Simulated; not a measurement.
CaTiO$_{3}$ in the program, relaxation

Launch command:

```bash
dft run input.yaml --threads 2 --pin off --max-ram 4096MiB --backend cpu --events-out ev --progress --plain --runs-dir out
```

input.yaml:

```yaml
crystal:
  lattice:
    - [5.29058849, 5.35445075, 0.0]
    - [2.64529425, -2.67722537, 0.0]
    - [0.0, 0.0, -3.76887075]
  atoms:
    - { symbol: Ca, position: [0.25, 0.5, 0.0] }
    - { symbol: Ca, position: [0.75, 0.5, 0.0] }
    - { symbol: Ti, position: [0.0, 0.0, 0.5] }
    - { symbol: Ti, position: [0.5, 0.0, 0.5] }
    - { symbol: O, position: [0.0, 0.0, 0.0] }
    - { symbol: O, position: [0.5, 0.0, 0.0] }
    - { symbol: O, position: [0.25, 0.0, 0.5] }
    - { symbol: O, position: [0.75, 0.0, 0.5] }
    - { symbol: O, position: [0.0, 0.5, 0.5] }
    - { symbol: O, position: [0.5, 0.5, 0.5] }
kpoints:
  mp_grid: { grid: [3, 5, 5], shift: [0, 0, 0] }
magnetization:
  spin_polarized: true
scf:
  occupations: { method: cold, width: 0.0723 }
  lower_state_search: "off"
hamiltonian:
  pseudopotentials: { kind: paw }
  xc: pbe
  hubbard:
    projectors: all-electron-ortho-atomic
    sites: [{ species: Ti, l: d, u: 3.15, j: 0.57 }]
basis:
  ecutwfc: 420
  fft_grid_basis: typed
relax:
  max_steps: 80
  cell: { p_target: 5.0 }
  f_tol: 0.03
output:
  forces: true
  stress: true
  eigenvalues: true
  populations: true
  elf: true
  write_potential: true
  volumetric_format: npy
  dos:
    e_range: [-12, 8]
    de: 0.05
    projected: { site_lists: { Ca: [Ca], O: [O], Ti: [Ti] } }
  write_density: true
  bader: false
checkpoint:
  read: saved_state
```

Origin of the cell: a database entry, scaled a little.

The saved state is a converged single point of the same cell.

Steps («new basis» is an SCF on plane waves selected anew at the same cell):

| step | ΔH (meV/atom) | max force component (eV/Å) | P (GPa) | volume (Å³) | SCF iterations | step was |
| --- | --- | --- | --- | --- | --- | --- |
| 1 | 0.0 | 0.000 | 20.88 | 106.77 | 8 | accepted |
| 2 | -31.9 | 0.000 | 7.17 | 113.00 | 7 | accepted |
| 3 | -32.3 | 0.000 | 5.08 | 114.12 | 5 | accepted |
| 4 | -32.4 | 0.000 | 5.00 | 114.16 | 4 | accepted |
| 5 | -36.7 | 0.000 | 5.63 | 114.16 | 8 | new basis |
| 6 | -36.6 | 0.000 | 5.07 | 114.48 | 4 | accepted |
| 7 | -36.6 | 0.000 | 5.00 | 114.52 | 4 | accepted |
| 8 | -36.8 | 0.000 | 5.01 | 114.52 | 6 | new basis |

Before:

Space group Cmmm (No. 65); the run's cell has a = 7.527 Å, b = 3.764 Å, c = 3.769 Å, α = 90.00°, β = 90.00°, γ = 90.69°. Shortest distances: O–Ti 1.88 Å, Ca–O 2.65 Å, O–O 2.65 Å, Ca–Ti 3.25 Å.

The relaxed structure.

Space group Pm-3m (No. 221); the run's cell has a = 7.708 Å, b = 3.854 Å, c = 3.854 Å, α = 90.00°, β = 90.00°, γ = 90.00°. Shortest distances: O–Ti 1.93 Å, Ca–O 2.73 Å, O–O 2.73 Å, Ca–Ti 3.34 Å.

```xyz
10
Lattice="5.4505 5.4507 0.0000 2.7255 -2.7255 0.0000 0.0000 0.0000 -3.8544" Properties=species:S:1:pos:R:3 pbc="T T T"
Ca    2.7254   -0.0001    0.0000
Ca    5.4506    2.7253    0.0000
Ti    0.0000    0.0000   -1.9272
Ti    2.7253    2.7254   -1.9272
O     0.0000    0.0000    0.0000
O     2.7253    2.7254    0.0000
O     1.3626    1.3627   -1.9272
O     4.0879    4.0880   -1.9272
O     1.3627   -1.3628   -1.9272
O     4.0880    1.3626   -1.9272
```

* Enthalpy lowered by: 36.8 meV/atom
* Volume change: 7.26 %
* Final pressure: 5.01 GPa
* Relaxation steps listed: 8

Caveats: spin is on but no moment was typed; the relaxation held the start's symmetry, so the end may be a saddle point.

Time: 20 s on 2 threads of AMD EPYC 9R45 96-Core Processor (Zen 5) (shared host), peak memory 0.68 GiB, from a saved density.
